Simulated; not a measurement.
A relaxed cell of Pd3S is given with its symmetry left out. The cell was found from a structure generator's guess, not taken from experiment.

Computed with DFT PBE, scalar-relativistic, plane waves, PAW. Cutoff 420 eV, Γ-centred mesh, Gaussian smearing, no spin polarisation.

```yaml
crystal:
  lattice:
    - [2.74266, 1.58347, 2.36743]
    - [-2.74266, 1.58347, 2.36743]
    - [0.00000, -3.16695, 2.36743]
  atoms:
    - { symbol: Pd, position: [0.50000, 0.50000, 0.00000] }
    - { symbol: Pd, position: [0.00000, 0.50000, 0.50000] }
    - { symbol: Pd, position: [0.50000, 0.00000, 0.50000] }
    - { symbol: S, position: [0.00000, 0.00000, 0.00000] }
```

Formation energies are uncorrected and refer to the elements' standard structures at the same level.

Question: Find its symmetry and describe it.

Answer: R-3m (No. 166), with Pd and S ordered on fcc sites. Conventional cell: a = 5.485 Å, c = 7.102 Å. Pd has 8 Pd at 2.74–2.85 Å and 4 S at 2.74–2.85 Å; S is surrounded by 12 Pd at 2.74–2.85 Å.

Question: How far does it lie from the elements in energy?

Answer: +0.22 eV/atom. A positive value: parting into the elements would lower its energy.

Question: Is it a metal?

Answer: Yes, bands cross the Fermi level on the 12×12×12 mesh.

The last run used a 12×12×12 mesh for its 4-atom cell and Gaussian smearing of 0.10 eV. The reference form of S is held partly by dispersion forces, which this level lacks. A structure relaxed within its symmetry needn't be a true minimum. Another cell of Pd3S relaxed alike, in Cmcm (a Materials Project cell), lies 0.44 eV/atom lower, so this cell isn't the stable form at this level.

Wall times, where recorded: PBE single point (2 runs, 4 atoms), 6 to 19 s each; PBE cell relaxation (3 runs, 4 to 8 atoms), 96 s to 5.6 min each. They ran on one thread of Intel Xeon Platinum 8259CL (Skylake/Cascade Lake). Launch command: `dft run input.yaml --threads 1 --pin off --max-ram 2560MiB --backend cpu --events-out ev --progress --plain --runs-dir out`. Each time covers all that its run computed. The hosts were shared, and the program was a development build.
